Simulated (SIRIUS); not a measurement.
Runs of SIRIUS 7.12.0 on HfN. The structure is cubic, space group Fm-3m (No. 225). The conventional cell has a = 4.512 Å, b = 4.512 Å, c = 4.512 Å, α = 90.00°, β = 90.00°, γ = 90.00°. Around Hf (site symmetry m-3m) lie 6 N at 2.26 Å. N (site symmetry m-3m) has 6 Hf at 2.26 Å as nearest neighbours. 

| task | level | potentials or basis | cell | k mesh | energy tol | density tol | mixer | mixing beta | max scf | gap on the mesh (eV) | pressure (GPa) | V0 of scaled cells (Å³/atom) | B0 (GPa) |
| --- | --- | --- | --- | --- | --- | --- | --- | --- | --- | --- | --- | --- | --- |
| eos task | LDA | PseudoDojo 0.4.1 PBE standard (scalar relativistic) | as given | 7 × 7 × 7 | 1e-08 Ha | 1e-06 | anderson | 0.7 | 100 | - | - | 11.23 | 299 |
| equation of state | PBEsol | PseudoDojo 0.4.1 PBEsol standard (scalar relativistic) | as given | 10 × 10 × 10 | - | - | - | - | - | - | - | 11.37 | (a) |
| eos task | RPBE | PseudoDojo 0.4.1 PBE standard (scalar relativistic) | as given | 7 × 7 × 7 | 1e-08 Ha | 1e-06 | anderson | 0.7 | 100 | - | - | (b) | 253 |
| single point | PBEsol | PseudoDojo 0.4.1 PBEsol standard (scalar relativistic) | as given | 10 × 10 × 10 | 1e-08 Ha | 1e-06 | anderson | 0.7 | 100 | none | -2.8 | - | - |
| single point | PBEsol | PseudoDojo 0.4.1 PBEsol standard (scalar relativistic) | atoms moved at random, drawn with an rms of 0.05 Å | 10 × 10 × 10 | 1e-08 Ha | 1e-06 | anderson | 0.7 | 100 | none | -1.0 | - | - |

Alike in all rows: no spin polarisation; cutoff (eV) 1152; smearing fermi-dirac 0.05 eV.

**Question.** Fill in the values left out.

**Answer.** (a) 287; (b) 11.92.

Caveats: the potentials were made for another functional, which shifts forces and pressure (some runs).

A k mesh can miss the band edges, and the runs leave out spin-orbit coupling on Hf.

A gap of «none» marks a metal or a gap under the smearing width.

The runs were made with more than one version of the program.

Runs at the PBE level aren't shown here.

Time and hardware: 5 timed runs behind this (inputs of 2 atoms) needed 50 s to 6.9 min of wall time each (median 82 s), on one thread of various Arm Neoverse and Intel Xeon processors. Of these: PBEsol equation of state, 2.9 min; PBEsol single point (2 runs), 50 s to 6.9 min each. This isn't a like-for-like benchmark. The hosts were shared with other jobs, which can slow a run.
